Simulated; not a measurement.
# Ge (I4_1/amd): notebook, part 2 of 2

The steps go on from the part before.

### 11 Band structure, PBEsol, spin-orbit coupling, no magnetisation

input.yaml

```yaml
crystal:
  lattice:
    - [-2.574489719, 2.574489719, 1.3974126432]
    - [2.574489719, -2.574489719, 1.3974126432]
    - [2.574489719, 2.574489719, -1.3974126432]
  atoms:
    - { symbol: Ge, position: [0.5, 0.5, 0.0] }
    - { symbol: Ge, position: [0.25, 0.75, 0.5] }
hamiltonian:
  xc: pbesol
  pseudopotentials: { kind: paw_fr }
magnetization:
  noncollinear: true
  spin_orbit: true
kpoints:
  mp_grid: { grid: [11, 11, 11] }
  band_path:
    path:
      - [[0.0, 0.0, 0.0], [0.0, 0.0, 0.5], [-0.5, 0.5, 0.5], [0.0, 0.0, 0.0], [0.323655812, 0.323655812, -0.323655812], [0.25, 0.25, 0.25], [0.0, 0.5, 0.0], [-0.323655812, 0.676344188, 0.323655812], [-0.5, 0.5, 0.5]]
      - [[0.0, 0.0, 0.5], [0.25, 0.25, 0.25]]
    npoints: 14
scf:
  occupations: { method: fermi_dirac, width: 0.05 }
  n_extra_bands: 6
output:
  forces: true
  stress: true
  eigenvalues: true
  fatbands: true
  write_density: true
  write_potential: true
  elf: true
  volumetric_format: npy
```

Potentials or basis: built-in PAW.

Run with:

```console
$ dft run input.yaml --threads 2 --pin off --max-ram 5632MiB --backend cpu --events-out ev --progress --plain --runs-dir out
```

The program printed:

```text
Warning: RAYON_NUM_THREADS=2 ignored (pool sized by the plan → 2); use --threads N
scf.n_extra_bands = 6 over 28 filled bands (N_el = 28.0): the run solves 34 bands
Engine: dft, aarch64-unknown-linux-gnu
Pseudopotentials: kind: paw_fr
Pseudopotential: Ge, paw_fr, valence charge 14, recommended cutoff 420 eV (normal), Ge.paw#standard-fr
Functional definition: PBEsol
  exchange = pbesol_x
  correlation = pbesol_c
non-collinear run that drives no moment, with spin-orbit: no starting moment large enough to seed its density (crystal.atoms[].spin), no starting occupations that ask for one, no magnetisation constraint and no magnetic field, so the semilocal B_xc is pinned to zero
Crystal: 2 atoms, lattice volume = 37.048 Å³
Basis set: ecut = 420 eV, 733 PW (Γ), exchange–correlation on 54×54×54 points (8 copies of the dense FFT grid, shifted against one another)
Bands: 34, of which v1, the nominal top of the filled ones, is band 28 counted from 1 (27 counted from 0)
Symmetry: 16 space group operations + 16 with time reversal
Magnetic group: BNS 141.552 (UNI 1212), of the structure as read, at distance tolerance 3.3e-5 Å
k-points: 126 of 1331
Projection manifold: j_resolved (fully-relativistic pseudo-atomic orbitals)
Non-local potential: Ge, projectors of the file, l = 0: 2, l = 1: 4, l = 2: 6, l = 3: 2
PAW form: soft (Blöchl's): semilocal exchange-correlation on the pseudo side does not see the compensation charge
PAW frozen core: Ge, regenerated for the run's functional, and the local potential with it (the file was generated under x = pbe(κ = 0.804, μ = 0.2195149727645171), c = pbe(β = 0.06672455060314922))
PAW one-centre angular grid: Ge, 590 points (default); XC on 64 Gauss nodes
Initial density: superposition of atomic densities (chi_scale 0.1, normalization cell)
Initial wavefunctions: pseudopotential atomic-orbital guess
Functional: x = pbesol(κ = 0.804, μ = 0.12345679012345678), c = pbesol(β = 0.046)
SCF iter   1: F=—  HF=-8506.865904 eV  |F-HF|=—  |Δ(HF+E_count)|=         —  Δρ=2.02e-2  dr2=9.44e-2  dr2_m=0.00e0 (ungated)  ethr=3.10e-3  |M|=0.00e0 ∫|m|=0.00e0 μB  |m|>n=0.0e0 m-floor=0.0e0 τ_xc=0.0e0  β_m=0.30  ⟨swp⟩=6.7  Hψ=9808  notcnv=0
preconditioner: auto → Kerker (q_TF=auto, 2.604 Å⁻¹)  [metal: Δε(μ)=0.030 eV  Ē_g=22.416 eV  σ=0.050 eV  W_gap=0.15  n_scr=16 (ndim 8)  ℏωp=32.3 eV  f_vac=0.000  D(μ)=1.05/eV (n_scr^D=4)]
spin=Noncollinear: Kerker preconditioning applied to the charge; magnetization (m_x, m_y, m_z) channels mix plain (no charge-response kernel on spin).
SCF iter   2: F=—  HF=-8506.859353 eV  |F-HF|=—  |Δ(HF+E_count)|=   6.55e-3  Δρ=1.58e-2  dr2=5.60e-2  dr2_m=0.00e0 (ungated)  ethr=3.37e-4  |M|=0.00e0 ∫|m|=0.00e0 μB  |m|>n=0.0e0 m-floor=0.0e0 τ_xc=0.0e0  β_m=0.65  ⟨swp⟩=1.9  Hψ=2844  notcnv=0  defer=94
SCF iter   3: F=—  HF=-8506.856433 eV  |F-HF|=—  |Δ(HF+E_count)|=   2.92e-3  Δρ=3.21e-3  dr2=2.57e-3  dr2_m=0.00e0 (ungated)  ethr=2.00e-4  |M|=0.00e0 ∫|m|=0.00e0 μB  |m|>n=0.0e0 m-floor=0.0e0 τ_xc=0.0e0  β_m=0.65  ⟨swp⟩=2.9  Hψ=3724  notcnv=0  defer=138
SCF iter   4: F=—  HF=-8506.856236 eV  |F-HF|=—  |Δ(HF+E_count)|=   1.98e-4  Δρ=4.52e-4  dr2=6.22e-5  dr2_m=0.00e0 (ungated)  ethr=9.18e-6  |M|=0.00e0 ∫|m|=0.00e0 μB  |m|>n=0.0e0 m-floor=0.0e0 τ_xc=0.0e0  β_m=0.83  ⟨swp⟩=2.5  Hψ=3556  notcnv=0  defer=138
SCF iter   5: F=—  HF=-8506.856249 eV  |F-HF|=—  |Δ(HF+E_count)|=   1.36e-5  Δρ=1.03e-4  dr2=2.89e-6  dr2_m=0.00e0 (ungated)  ethr=2.22e-7  |M|=0.00e0 ∫|m|=0.00e0 μB  |m|>n=0.0e0 m-floor=0.0e0 τ_xc=0.0e0  β_m=0.89  ⟨swp⟩=3.0  Hψ=3867  notcnv=0  defer=138
SCF iter   6: F=—  HF=-8506.856247 eV  |F-HF|=—  |Δ(HF+E_count)|=   1.85e-6  Δρ=3.49e-5  dr2=5.77e-7  dr2_m=0.00e0 (ungated)  ethr=1.03e-8  |M|=0.00e0 ∫|m|=0.00e0 μB  |m|>n=0.0e0 m-floor=0.0e0 τ_xc=0.0e0  β_m=0.95  ⟨swp⟩=2.0  Hψ=3328  notcnv=0  defer=138
SCF iter   7: F=-8506.856247 eV  HF=-8506.856247 eV  |F-HF|=2.49e-9  |Δ(HF+E_count)|=   2.83e-7  Δρ=5.92e-6  dr2=1.46e-8  dr2_m=0.00e0 (ungated)  ethr=3.57e-10  |M|=0.00e0 ∫|m|=0.00e0 μB  |m|>n=0.0e0 m-floor=0.0e0 τ_xc=0.0e0  ⟨swp⟩=7.3  Hψ=13307  notcnv=0
SCF 1 converged in 7 iterations: F = -8506.856247 eV  dr2 = 1.46e-8
NSCF: frozen V_eff on 128 k-points
SCF converged after 7 iterations
Magnetization: |M| = 0.0000 μB,  M = (+0.0000, +0.0000, +0.0000) μB
Absolute magnetization: 0.0000 μB (∫|m|)
  site 0: m = (+0.0000, +0.0000, +0.0000) μB, |m| = 0.0000 μB  (R = 1.10 Å)
  site 1: m = (+0.0000, +0.0000, +0.0000) μB, |m| = 0.0000 μB  (R = 1.10 Å)
Free energy (F): -8506.856247 eV
Harris-Foulkes:  -8506.856247 eV  (|F-HF|=2.49e-9)
Internal energy: -8506.848122 eV  (E = F + TS)
E sigma→0 (E₀):  -8506.852185 eV
Entropy (-TS):   -0.008125 eV (-4.062 meV/atom)
Fermi energy:    11.065744 eV
--- Per-component energies (eV) ---
  E_band       = -225.318602
  E_kinetic    = 222.269563
  E_local      = -4292.205965  (includes V_loc(G=0)·N_el)
  E_nonlocal   = 836.563344
  E_hartree    = 1878.528990
  E_xc         = -150.500168
  E_vxc        = -130.056231  (∫ρ·V_xc dr)
  E_paw        = -3954.544005  (= ΣΔE_a)
  E_vpaw       = -618.944201  (= ΣTr[D̂ρ^β])
  E_aug_tail   = 0.000589  (compensation charges beyond the density's cutoff)
  E_ewald      = -3048.802751
  E_core_change = 1.842281  (= ΣΔE_core)
  E_smearing   = -0.008125  (= −TS)
  E_closure    = 0.000000  (closes the sum)
  Σ components = -8506.856247   (vs F -8506.856247, Δ=0.00e0)
--- Forces (eV/Å), atoms counted from 1 ---
  atom   1  Ge    -0.00000000     0.00000000     0.00000000
  atom   2  Ge    -0.00000000     0.00000000     0.00000000
  max |Σ_I F_I| component: 2.60e-17 eV/Å
--- Stress (GPa, compression-positive) ---
       -0.542380       0.000000      -0.000000
        0.000000      -0.542380       0.000000
        0.000000      -0.000000      -0.777666
  P = ⅓ Tr σ = -0.6208 GPa (-6.208 kbar)
--- Band table (eV; the first three rows and the last of 126) ---
  k-point 0: bands = ["-13.9069", "-13.9069", "-13.9020", "-13.9020", "-13.8827", "-13.8827", "-13.8467", "-13.8467", "-13.3323", "-13.3323", "-13.3313", "-13.3313", "-13.3119", "-13.3119", "-13.2909", "-13.2909", "-13.2247", "-13.2247", "-13.1778", "-13.1778", "-2.2666", "-2.2666", "6.9787", "6.9787", "8.6203", "8.6203", "8.7869", "8.7869", "14.2774", "14.2774", "18.4518", "18.4518", "18.7649", "18.7649"]
  k-point 1: bands = ["-13.9047", "-13.9047", "-13.9019", "-13.9019", "-13.8832", "-13.8832", "-13.8464", "-13.8464", "-13.3334", "-13.3334", "-13.3302", "-13.3302", "-13.3125", "-13.3125", "-13.2871", "-13.2871", "-13.2262", "-13.2262", "-13.1810", "-13.1810", "-2.1753", "-2.1753", "6.1646", "6.1646", "8.7939", "8.7939", "9.3127", "9.3127", "14.7526", "14.7526", "17.6072", "17.6072", "18.1429", "18.1429"]
  k-point 2: bands = ["-13.9016", "-13.9016", "-13.8989", "-13.8989", "-13.8840", "-13.8840", "-13.8458", "-13.8458", "-13.3369", "-13.3369", "-13.3252", "-13.3252", "-13.3139", "-13.3139", "-13.2777", "-13.2777", "-13.2307", "-13.2307", "-13.1897", "-13.1897", "-1.9014", "-1.9014", "4.8019", "4.8019", "9.0994", "9.0994", "10.1218", "10.1218", "16.0768", "16.0768", "16.1788", "16.1788", "17.0304", "17.0304"]
  k-point 125: bands = ["-13.9042", "-13.9042", "-13.9023", "-13.9023", "-13.8465", "-13.8465", "-13.8443", "-13.8443", "-13.3347", "-13.3347", "-13.3302", "-13.3302", "-13.2703", "-13.2703", "-13.2628", "-13.2628", "-13.2505", "-13.2505", "-13.2490", "-13.2490", "1.8790", "1.8790", "2.2137", "2.2137", "5.1634", "5.1634", "5.5011", "5.5011", "17.2166", "17.2166", "17.2308", "17.2308", "21.5392", "21.5392"]
```

It took 39 s on 2 threads of Arm Neoverse V1, shared host; peak memory 0.58 GiB.

Results:

```
Free energy            : -8506.8562 eV
Pressure               : -0.6 GPa
Band gap on the k mesh : none (metal or under the smearing width)
```

Levels at the corners of the path, in eV from the Fermi level:
```csv
point,band 26,band 27,band 28,band 29,band 30,band 31
Γ,-2.45,-2.28,-2.28,3.21,3.21,7.39
X,0.59,0.59,0.59,1.88,1.88,1.88
M,-5.95,-5.95,-5.95,6.13,6.13,6.13
Γ,-2.45,-2.28,-2.28,3.21,3.21,7.39
Z,-3.86,-3.65,-3.65,-3.61,-3.61,3.78
P,-4.38,-4.35,-4.35,4.14,4.14,4.29
N,-2.66,-2.05,-2.05,-1.36,-1.36,2.43
Z1,-3.86,-3.65,-3.65,-3.61,-3.61,3.78
M,-5.95,-5.95,-5.95,6.13,6.13,6.13
X,0.59,0.59,0.59,1.88,1.88,1.88
P,-4.38,-4.35,-4.35,4.14,4.14,4.29
```

Caveat: the PAW data sets come from PBE, with cores solved anew for the run's functional, which leaves a small shift of forces and pressure.

### 12 The runs side by side

```tsv
task	level	spin	cutoff (eV)	points for each segment of the path	gap on the mesh (eV)	pressure (GPa)
band structure	r2SCAN	off	500	14	none	0.6
equation of state	r2SCAN	off	500	-	-	-
band structure	PBEsol	SOC, no magnetisation	420	14	none	-0.6
```

Alike in all rows: potentials or basis built-in PAW; cell as given; k mesh 11 × 11 × 11; smearing fermi-dirac 0.05 eV.

Caveats: the PAW data sets come from PBE, with cores solved anew for the run's functional, which leaves a small shift of forces and pressure (some runs); the PAW data sets were made with another functional, which shifts forces and pressure a little (some runs).

Absolute energies hang on the potentials; compare differences alone.
